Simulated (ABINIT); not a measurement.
Crystal: ScB2.

```
Sc B
1.0
     3.15000    0.00000    0.00000
    -1.57500    2.72798    0.00000
     0.00000    0.00000    3.52000
Sc B
1 2
Direct
  0.00000 0.00000 0.00000
  0.66667 0.33333 0.50000
  0.33333 0.66667 0.50000
```

```yaml
Program: ABINIT 10.8.3 (patched build)
Task: single point
Functional: PBE
Potentials_or_basis: JTH PAW PBE v2.0
Cutoff: 408 eV
k_mesh: 10 × 10 × 8
Occupations: fermi-dirac, width 0.05 eV
Spin: no spin polarisation
```

On this cell: pressure -0.8 GPa; largest force under 0.003 eV/Å; band gap on the k mesh none (metal or under the smearing width).

The same run follows on a disturbed copy (atoms moved at random, drawn with an rms of 0.05 Å):

```xyz
3
Lattice="3.1500 0.0000 0.0000 -1.5750 2.7280 0.0000 0.0000 0.0000 3.5200" Properties=species:S:1:pos:R:3 pbc="T T T"
Sc    0.0351   -0.0196   -0.0256
B     1.4984    0.9396    1.7622
B     0.0528    1.8035    1.7156
```

What does the disturbed cell give?

The energy (extrapolated to zero smearing) moves by +48.2 meV/atom; pressure 0.9 GPa; largest force 2.171 eV/Å; band gap on the k mesh none (metal or under the smearing width).

Forces in eV/Å, atoms in the order of the input:
```
Sc  -0.400  0.223  0.049
B    1.947 -0.900 -0.338
B   -1.547  0.677  0.289
```

Stress tensor (GPa, compression positive):
```
 1.35  0.10 -0.02
 0.10  0.25 -0.03
-0.02 -0.03  1.05
```

Caveats: the atomic spheres overlap (some runs).

Of two timed runs behind this (PBE single point; inputs of 3 atoms), the shorter took 21 s of wall time and the longer 1.7 min, on one thread of Arm Neoverse V1. Launch command: `abinit run.abi > log 2>&1`. The hosts were shared with other jobs.
